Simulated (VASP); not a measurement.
# CoH (Fm-3m) in VASP: reference runs

Aim: a first look at CoH with PBE, on the cell as given and on a disturbed one, then over a range of volumes.

Everything below comes from runs of VASP 6.6.1. Logs are shortened: lines on timing, memory, paths and dates and some standing lists are left out, and cuts for length are marked.

### Step 1. The crystal as given

The structure is cubic, space group Fm-3m (No. 225). The conventional cell has a = 3.686 Å, b = 3.686 Å, c = 3.686 Å, α = 90.00°, β = 90.00°, γ = 90.00°. Around Co (site symmetry m-3m) lie 6 H at 1.84 Å. Around H (site symmetry m-3m) lie 6 Co at 1.84 Å.

The cell comes from a database or a generator and needn't be the stable form of this composition.

### Step 2. Single point, PBE, collinear spin, ferromagnetic start

Input file INCAR:

```
ALGO = Normal ; EDIFF = 1E-7
ENCUT = 520 ; GGA = PE
ISIF = 2 ; ISMEAR = -1
ISPIN = 2 ; LASPH = T
LCHARG = T ; LELF = T
LMAXMIX = 4 ; LORBIT = 11
LREAL = F ; LVHAR = T
LWAVE = F ; MAGMOM = 2 0
NBANDS = 16 ; NELM = 120
PREC = Accurate ; SIGMA = 0.05
```

Input file KPOINTS:

```
k-points
0
Gamma
  12 12 12
```

Input file POSCAR:

```
CoH
1.0
    0.0000000000      1.8429617100      1.8429617100
    1.8429617100      0.0000000000      1.8429617100
    1.8429617100      1.8429617100      0.0000000000
Co H
1 1
Direct
    0.0000000000      0.0000000000      0.0000000000
    0.5000000000      0.5000000000      0.5000000000
```

Potentials or basis: VASP PAW PBE potentials, release 64 (Co, H).

On the command line:

```bash
$ cat potpaw_PBE.64/Co/POTCAR potpaw_PBE.64/H/POTCAR > POTCAR
$ mpirun -np 1 vasp_std > vasp.out
```

OUTCAR:

```text
EDIFF = 1E-7
   ENCUT = 520
   GGA = PE
   ISIF = 2
   ISMEAR = -1
   ISPIN = 2
   LASPH = T
   LORBIT = 11
   LREAL = F
   NELM = 120
   PREC = Accurate

 ion  position               nearest neighbor table
   1  0.000  0.000  0.000-   2 1.84   2 1.84   2 1.84   2 1.84   2 1.84   2 1.84
   2  0.500  0.500  0.500-   1 1.84   1 1.84   1 1.84   1 1.84   1 1.84   1 1.84

  LATTYP: Found a face centered cubic cell.
 ALAT       =     3.6859234200

  Lattice vectors:

 A1 = (   0.0000000000,   1.8429617100,   1.8429617100)
 A2 = (   1.8429617100,   0.0000000000,   1.8429617100)
 A3 = (   1.8429617100,   1.8429617100,   0.0000000000)

Analysis of symmetry for initial positions (statically):
=====================================================================
 Subroutine PRICEL returns:
 Original cell was already a primitive cell.

 Routine SETGRP: Setting up the symmetry group for a
 face centered cubic supercell.

 Subroutine GETGRP returns: Found 48 space group operations
 (whereof 48 operations were pure point group operations)
 out of a pool of 48 trial point group operations.

The static configuration has the point symmetry O_h .

Analysis of symmetry for dynamics (positions and initial velocities):
=====================================================================
 Subroutine PRICEL returns:
 Original cell was already a primitive cell.

 Routine SETGRP: Setting up the symmetry group for a
 face centered cubic supercell.

 Subroutine GETGRP returns: Found 48 space group operations
 (whereof 48 operations were pure point group operations)
 out of a pool of 48 trial point group operations.

The dynamic configuration has the point symmetry O_h .

Analysis of structural, dynamic, and magnetic symmetry:
=====================================================================
 Subroutine PRICEL returns:
 Original cell was already a primitive cell.

 Routine SETGRP: Setting up the symmetry group for a
 face centered cubic supercell.

 Subroutine GETGRP returns: Found 48 space group operations
 (whereof 48 operations were pure point group operations)
 out of a pool of 48 trial point group operations.

The overall configuration has the point symmetry O_h .

 Subroutine INISYM returns: Found 48 space group operations
 (whereof 48 operations are pure point group operations),
 and found     1 'primitive' translations

----------------------------------------------------------------------------------------

                                     Primitive cell

  volume of cell :      12.5193

  direct lattice vectors                    reciprocal lattice vectors
     0.000000000  1.842961710  1.842961710    -0.271302435  0.271302435  0.271302435
     1.842961710  0.000000000  1.842961710     0.271302435 -0.271302435  0.271302435
     1.842961710  1.842961710  0.000000000     0.271302435  0.271302435 -0.271302435

  length of vectors
     2.606341445  2.606341445  2.606341445     0.469909602  0.469909602  0.469909602

  position of ions in fractional coordinates (direct lattice)
     0.000000000  0.000000000  0.000000000
     0.500000000  0.500000000  0.500000000

  ion indices of the primitive-cell ions
   primitive index   ion index
                 1           1
                 2           2

----------------------------------------------------------------------------------------

 KPOINTS: k-points

Automatic generation of k-mesh.
 Grid dimensions read from file:
 generate k-points for:   12   12   12

 Generating k-lattice:

  Cartesian coordinates                     Fractional coordinates (reciprocal lattice)
    -0.022608536  0.022608536  0.022608536     0.083333333  0.000000000  0.000000000
     0.022608536 -0.022608536  0.022608536     0.000000000  0.083333333  0.000000000
     0.022608536  0.022608536 -0.022608536     0.000000000  0.000000000  0.083333333

  Length of vectors
     0.039159134  0.039159134  0.039159134

  Shift w.r.t. Gamma in fractional coordinates (k-lattice)
     0.000000000  0.000000000  0.000000000

 Subroutine IBZKPT returns following result:
 ===========================================

 Found     72 irreducible k-points:

 Following reciprocal coordinates:
            Coordinates               Weight
  0.000000  0.000000  0.000000      1.000000
  0.083333  0.000000  0.000000      8.000000
  0.166667  0.000000  0.000000      8.000000
  0.250000  0.000000  0.000000      8.000000
  0.333333  0.000000  0.000000      8.000000
  0.416667  0.000000  0.000000      8.000000
[... 42 lines left out ...]
  0.333333  0.250000  0.083333     24.000000
  0.416667  0.250000  0.083333     48.000000
 [... further k-points ...]
   k-points           NKPTS =     72   k-points in BZ     NKDIM =     72   number of bands    NBANDS=     16
   number of dos      NEDOS =    301   number of ions     NIONS =      2
   total plane-waves  NPLWV =   8000
   dimension x,y,z NGX =    20 NGY =   20 NGZ =   20
   dimension x,y,z NGXF=    40 NGYF=   40 NGZF=   40
   ions per type =               1   1
   NGX,Y,Z   is equivalent  to a cutoff of  12.76, 12.76, 12.76 a.u.
   NGXF,Y,Z  is equivalent  to a cutoff of  25.51, 25.51, 25.51 a.u.
 SYSTEM =  unknown system
   PREC   = accura    normal or accurate (medium, high low for compatibility)
   ISTART =      0    job   : 0-new  1-cont  2-samecut
   ICHARG =      2    charge: 1-file 2-atom 10-const
   ISPIN  =      2    spin polarized calculation?
   LNONCOLLINEAR =      F non collinear calculations
   LSORBIT =      F    spin-orbit coupling
   LASPH  =      T    aspherical Exc in radial PAW
   ENCUT  =  520.0 eV  38.22 Ry    6.18 a.u.   4.85  4.85  4.85*2*pi/ulx,y,z
   NELM   =    120;   NELMIN=  2; NELMDL= -5     # of ELM steps
   EDIFF  = 0.1E-06   stopping-criterion for ELM
   LREAL  =      F    real-space projection
   EDIFFG = 0.1E-05   stopping-criterion for IOM
   NSW    =      0    number of steps for IOM
   IBRION =     -1    ionic relax: 0-MD 1-quasi-New 2-CG
[... 8 lines left out ...]
   EMIN   =  10.00;   EMAX   =-10.00  energy-range for DOS
   EFERMI =   0.00;   METHOD = LEGACY
   ISMEAR =    -1;   SIGMA  =   0.05  broadening in eV -4-tet -1-fermi 0-gaus
   EFERMI_NEDOS =   21; number of points for ismear=-14 and -15
   IALGO  =     38    algorithm
   IMIX   =      4    mixing-type and parameters
     AMIX     =   0.40;   BMIX     =  1.00
     AMIX_MAG =   1.60;   BMIX_MAG =  1.00
  volume/ion in A,a.u.               =       6.26        42.24
  Fermi-wavevector in a.u.,A,eV,Ry     =   1.518968  2.870433 31.392214  2.307263
  Thomas-Fermi vector in A             =   2.628017
   LORBIT       =     11    0 simple, 1 ext, 2 COOP (PROOUT), +10 PAW based schemes
   GGA     = PE    functional components
   LHFCALC =     F    Hartree Fock is set to
   AEXX    =    0.0000 exact exchange contribution
   IVDW    =     0    specifies the selected vdW correction
   LEPSILON=     F    determine dielectric tensor
   LRPA    =     F    only Hartree local field effects (RPA)
 spin polarized calculation
  energy-cutoff  :      520.00
  volume of cell :       12.52
 maximum number of plane-waves:       347
   NGX =  9   NGY =  9   NGZ =  9

 number of electron      10.0000000 magnetization       2.0000000

 number of electron       9.9999994 magnetization       1.1607570

 Free energy of the ion-electron system (eV)
  ---------------------------------------------------
  ext. energy  EPLUGINS =         0.00000000
  ---------------------------------------------------
  free energy    TOTEN  =       -10.38185530 eV

  energy without entropy =      -10.37233854  energy(sigma->0) =      -10.37709692

 E-fermi :  10.2892     XC(G=0): -13.3963

 val. band max:       10.2784527050   @ k =  -0.3333   0.1667   0.0000
 cond. band min:      10.3158197753   @ k =   0.3333   0.3333   0.0000
 fundamental gap:      0.0373670703
 Fermi energy:        10.2891595219

 spin component 1

 k-point     1 :       0.0000    0.0000    0.0000
  band No.  band energies     occupation
      1      -2.2106      1.00000
      2       7.6268      1.00000
      3       7.6268      1.00000
      4       7.6268      1.00000
      5       8.7083      1.00000
      6       8.7083      1.00000
[... 8 lines left out ...]
     15      45.0970      0.00000
     16      45.0970      0.00000
[... 723 lines left out ...]
 k-point    40 :       0.4167    0.4167    0.0000
  band No.  band energies     occupation
      1       1.9375      1.00000
      2       6.0042      1.00000
      3       9.3620      1.00000
      4       9.3799      1.00000
      5       9.3799      1.00000
      6       9.3958      1.00000
[... 8 lines left out ...]
     15      49.8678      0.00000
     16      49.8678      0.00000

 [... further k-points ...]

 spin component 2

 k-point     1 :       0.0000    0.0000    0.0000
  band No.  band energies     occupation
      1      -2.2416      1.00000
      2       8.9022      1.00000
      3       8.9022      1.00000
      4       8.9022      1.00000
      5       9.8026      0.99994
      6       9.8026      0.99994
[... 8 lines left out ...]
     15      45.5278      0.00000
     16      45.5278      0.00000
[... 723 lines left out ...]
 k-point    40 :       0.4167    0.4167    0.0000
  band No.  band energies     occupation
      1       2.1438      1.00000
      2       7.0380      1.00000
      3       9.7054      0.99999
      4      10.5046      0.01328
      5      10.8297      0.00002
      6      10.8297      0.00002
[... 8 lines left out ...]
     15      49.8928      0.00000
     16      50.7856      0.00000

 [... further k-points ...]

------------------------ aborting loop because EDIFF is reached ----------------------------------------

  FORCE on cell =-STRESS in cart. coord.  units (eV):
  Direction    XX          YY          ZZ          XY          YZ          ZX
  --------------------------------------------------------------------------------------
  -------------------------------------------------------------------------------------
  Total        0.1833099      0.1833099      0.1833099      0.0000000      0.0000000     -0.0000000
  in kB       23.4594340     23.4594340     23.4594340      0.0000000      0.0000000     -0.0000000
  external PRESSURE =      23.4594340 kB  Pullay stress =       0.0000000 kB

 VOLUME and BASIS-vectors are now :
 -----------------------------------------------------------------------------
  energy-cutoff  :      520.00
  volume of cell :       12.52
      direct lattice vectors                 reciprocal lattice vectors
     0.000000000  1.842961710  1.842961710    -0.271302435  0.271302435  0.271302435
     1.842961710  0.000000000  1.842961710     0.271302435 -0.271302435  0.271302435
     1.842961710  1.842961710  0.000000000     0.271302435  0.271302435 -0.271302435

 POSITION                                       TOTAL-FORCE (eV/Angst)
 -----------------------------------------------------------------------------------
      0.00000      0.00000      0.00000        -0.000000      0.000000      0.000000
      1.84296      1.84296      1.84296         0.000000     -0.000000     -0.000000
 -----------------------------------------------------------------------------------
    total drift:                               -0.000000     -0.000000     -0.000000

  FREE ENERGIE OF THE ION-ELECTRON SYSTEM (eV)
  ---------------------------------------------------
  free  energy   TOTEN  =       -10.3818553014 eV

  energy  without entropy=      -10.3723385415  energy(sigma->0) =      -10.37709692

 total charge

# of ion       s       p       d       tot
------------------------------------------
    1        0.399   0.539   7.435   8.374
    2        0.509   0.041   0.000   0.550
--------------------------------------------------
tot          0.908   0.580   7.435   8.924

 magnetization (x)

# of ion       s       p       d       tot
------------------------------------------
    1       -0.008  -0.022   1.226   1.196
    2       -0.006  -0.003   0.000  -0.010
--------------------------------------------------
tot         -0.015  -0.026   1.226   1.186
```

Run time: 17 s. Hardware: 1 thread of AMD EPYC 9R45 (Zen 5), shared host; peak memory 0.11 GiB.

What came out:

| Quantity | Value |
| --- | --- |
| Free energy | -10.3819 eV |
| Pressure | 2.3 GPa |
| Band gap on the k mesh | none (metal or under the smearing width) |
| Net moment | 1.16 μB per cell |
| Site moments | Co +1.20; H -0.01 μB |
| Valence electrons inside the program's atomic spheres | Co 8.37; H 0.55 |

### Step 3. Single point, PBE, collinear spin, ferromagnetic start (atoms moved at random, drawn with an rms of 0.05 Å)

Input file INCAR:

```
SYSTEM = CoH
PREC = Accurate
ENCUT = 520
EDIFF = 1E-7
ISMEAR = -1
SIGMA = 0.05
LREAL = .FALSE.
LASPH = .TRUE.
NELM = 150
ALGO = Normal
ISIF = 2
LWAVE = .FALSE.
LCHARG = .FALSE.
ISPIN = 2
MAGMOM = 2 0
LORBIT = 11
LMAXMIX = 4
GGA = PE
NBANDS = 16
```

Input file KPOINTS:

```
regular mesh
0
G
  12 12 12
  0 0 0
```

Input file POSCAR:

```
CoH
1.0
    0.0000000000      1.8429617100      1.8429617100
    1.8429617100      0.0000000000      1.8429617100
    1.8429617100      1.8429617100      0.0000000000
Co H
1 1
Direct
    0.0131100000     -0.0097190000     -0.0152240000
    0.5061150000      0.5079500000      0.5033020000
```

Potentials or basis: VASP PAW PBE potentials, release 64 (Co, H).

On the command line:

```bash
$ cat potpaw_PBE.64/Co/POTCAR potpaw_PBE.64/H/POTCAR > POTCAR
$ mpirun -np 1 vasp_std > vasp.out
```

Run time: 3.2 min. Hardware: 1 thread of AMD EPYC 9R45 (Zen 5), shared host; peak memory 0.32 GiB.

Results (log left out):

```
Free energy                                           : -10.3770 eV
Pressure                                              : 2.6 GPa
Largest force                                         : 0.136 eV/Å
Band gap on the k mesh                                : none (metal or under the smearing width)
Net moment                                            : 1.16 μB per cell
Site moments                                          : Co +1.20; H -0.01 μB
Valence electrons inside the program's atomic spheres : Co 8.38; H 0.55
```

Forces on the atoms (eV/Å):
```
Co   0.126  0.038  0.035
H   -0.126 -0.038 -0.035
```

Stress tensor (GPa, compression positive):
```
 3.15 -0.03 -0.03
-0.03  2.39 -0.01
-0.03 -0.01  2.37
```

Levels at points of the mesh, in eV from the Fermi level:
Spin up:
```csv
k point,band 2,band 3,band 4,band 5,band 6,band 7,band 8,band 9,band 10,band 11
"(0.00, 0.00, 0.00)",-2.66,-2.66,-2.66,-1.58,-1.58,14.71,20.65,21.18,21.18,21.29
"(0.50, 0.00, 0.00)",-5.40,-2.82,-2.81,-0.90,-0.90,3.95,12.60,20.94,20.94,22.09
"(0.00, 0.50, 0.00)",-5.38,-2.82,-2.81,-0.90,-0.90,3.95,12.59,20.94,20.96,22.08
"(0.00, 0.00, 0.50)",-5.38,-2.82,-2.81,-0.90,-0.90,3.95,12.59,20.94,20.96,22.08
"(0.50, 0.50, 0.50)",-5.34,-2.82,-2.82,-0.90,-0.90,3.94,12.58,20.97,20.98,22.10
"(0.50, 0.50, 0.00)",-4.39,-0.88,-0.72,-0.72,0.45,3.80,11.01,11.06,14.94,17.09
"(0.00, 0.50, 0.50)",-4.39,-0.88,-0.72,-0.72,0.40,3.88,11.04,11.05,14.85,17.09
"(0.50, 0.00, 0.50)",-4.39,-0.88,-0.72,-0.72,0.45,3.81,11.01,11.06,14.94,17.09
```
Spin down:
```tsv
k point	band 1	band 2	band 3	band 4	band 5	band 6	band 7	band 8	band 9
(0.00, 0.00, 0.00)	-12.52	-1.39	-1.39	-1.38	-0.49	-0.48	14.69	20.40	21.19
(0.50, 0.00, 0.00)	-6.61	-4.78	-1.76	-1.76	0.45	0.45	4.84	12.51	21.12
(0.00, 0.50, 0.00)	-6.62	-4.77	-1.76	-1.76	0.45	0.45	4.83	12.50	21.13
(0.00, 0.00, 0.50)	-6.62	-4.76	-1.76	-1.76	0.45	0.45	4.83	12.50	21.13
(0.50, 0.50, 0.50)	-6.63	-4.74	-1.76	-1.76	0.45	0.45	4.82	12.49	21.15
(0.50, 0.50, 0.00)	-7.95	-3.37	0.26	0.42	0.76	0.76	4.63	11.07	11.11
(0.00, 0.50, 0.50)	-7.95	-3.37	0.27	0.38	0.76	0.76	4.70	11.10	11.10
(0.50, 0.00, 0.50)	-7.95	-3.37	0.26	0.42	0.76	0.76	4.63	11.07	11.11
```

### Step 4. Equation of state, PBE, collinear spin, ferromagnetic start, 5.88 Å³/atom (volume scaled by 0.94)

Input file INCAR:

```
ALGO = Normal
EDIFF = 1E-7
ENCUT = 520
GGA = PE
ISIF = 2
ISMEAR = -1
ISPIN = 2
LASPH = T
LCHARG = F
LMAXMIX = 4
LORBIT = 11
LREAL = F
LWAVE = F
MAGMOM = 2 0
NBANDS = 16
NELM = 100
PREC = Accurate
SIGMA = 0.05
```

Input file KPOINTS:

```
k-points
0
Gamma
  12 12 12
```

Input file POSCAR:

```
CoH
1.0
    0.0000000000      1.8053396900      1.8053396900
    1.8053396900      0.0000000000      1.8053396900
    1.8053396900      1.8053396900      0.0000000000
Co H
1 1
Direct
    0.0000000000      0.0000000000      0.0000000000
    0.5000000000      0.5000000000      0.5000000000
```

On the command line:

```bash
$ cat potpaw_PBE.64/Co/POTCAR potpaw_PBE.64/H/POTCAR > POTCAR
$ mpirun -np 1 vasp_std > vasp.out
```

It took 20 s on 1 thread of AMD EPYC 9R45 (Zen 5), shared host; peak memory 0.11 GiB.

It converged, with:

```
Free energy                                           : -10.3348 eV
Pressure                                              : 18.2 GPa
Band gap on the k mesh                                : none (metal or under the smearing width)
Net moment                                            : 1.11 μB per cell
Site moments                                          : Co +1.13; H -0.01 μB
Valence electrons inside the program's atomic spheres : Co 8.51; H 0.57
```

(Part 1 of 2 ends here.)
